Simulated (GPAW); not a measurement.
The system is ZrGeTe.

```
Te Zr Ge
1.0
     3.86600    0.00000    0.00000
     0.00000    3.86600    0.00000
     0.00000    0.00000    8.59900
Te Zr Ge
2 2 2
Direct
  0.50000 0.00000 0.37200
  0.00000 0.50000 0.62800
  0.50000 0.00000 0.75100
  0.00000 0.50000 0.24900
  0.50000 0.50000 0.00000
  0.00000 0.00000 0.00000
```

- Program: GPAW 26.7.0
- Task: relaxation of cell and atoms
- Functional: PW91
- Potentials or basis: PAW data sets generated in the run's folder for this functional
- Cutoff: 600 eV
- Basis: pw
- k mesh: 5 × 5 × 3
- Occupations: fermi-dirac, width 0.05 eV
- Spin: no spin polarisation

At the start: pressure 2.7 GPa; volume 21.42 Å³/atom.

Q: Where does the relaxation end?

A: Over 6 steps the energy falls by 9.2 meV/atom and the volume is 21.95 Å³/atom (+2.5 %); space group P4/nmm (No. 129, to 0.05 Å).

The path:
| step | energy change (eV) | largest force (eV/Å) | pressure (GPa) | volume (Å³) |
| --- | --- | --- | --- | --- |
| 1 | 0.0000 | 0.4718 | 2.66 | 128.52 |
| 2 | -0.0119 | 0.4073 | 2.36 | 128.85 |
| 3 | -0.0520 | 0.1188 | 0.40 | 131.10 |
| 4 | -0.0530 | 0.1153 | 0.20 | 131.33 |
| 5 | -0.0543 | 0.0744 | -0.01 | 131.59 |
| 6 | -0.0552 | 0.0227 | -0.10 | 131.69 |

Final structure:
```cif
data_structure
_symmetry_space_group_name_H-M 'P 1'
_symmetry_Int_Tables_number 1
_cell_length_a 3.8915
_cell_length_b 3.8915
_cell_length_c 8.6962
_cell_angle_alpha 90.000
_cell_angle_beta 90.000
_cell_angle_gamma 90.000
_cell_volume 131.69
loop_
_atom_site_label
_atom_site_type_symbol
_atom_site_fract_x
_atom_site_fract_y
_atom_site_fract_z
_atom_site_occupancy
Te1 Te 0.50000 0.00000 0.37883 1
Te2 Te 0.00000 0.50000 0.62117 1
Zr1 Zr 0.50000 0.00000 0.75181 1
Zr2 Zr 0.00000 0.50000 0.24819 1
Ge1 Ge 0.50000 0.50000 0.00000 1
Ge2 Ge 0.00000 0.00000 0.00000 1
```

Caveat: the real-space grid changes only in steps as the cell moves.

The PW91 cell relaxation behind this (6 atoms in its input) took 3.3 min (wall time) on one thread of AMD EPYC 7B13 (Zen 3). The host was shared with other jobs.
